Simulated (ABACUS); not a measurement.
Crystal: Rh.

```
Rh
1.0
     0.00000    1.89785    1.89785
     1.89785    0.00000    1.89785
     1.89785    1.89785    0.00000
Rh
1
Direct
  0.00000 0.00000 0.00000
```

Base run:

```yaml
Program: ABACUS 3.10.1
Functional: TASK
Potentials_or_basis: SG15 ONCV 1.2 PBE
Cutoff: 1401 eV
Density_cutoff: 5606 eV
Basis: plane waves
k_mesh: 8 × 8 × 8
Occupations: fermi-dirac, width 0.05 eV
Spin: no spin polarisation
```

Its results: band gap on the k mesh none (metal or under the smearing width); pressure 551.8 GPa.

Q: The run is repeated on the same cell with these changes: functional from TASK to r2SCAN. What comes out?

A: Band gap on the k mesh none (metal or under the smearing width); pressure -0.3 GPa.

Caveats: the potentials were made for another functional, which shifts forces and pressure; the pressure on the cell as given is tens of GPa (some runs).

Cost: of two timed runs behind this, the shorter took 17 s of wall time and the longer 29 s, on 4 MPI ranks of Intel Xeon Platinum 8175M (Skylake/Cascade Lake) or Intel Xeon Platinum 8488C (Sapphire Rapids). The hosts were shared with other jobs, which can slow a run.
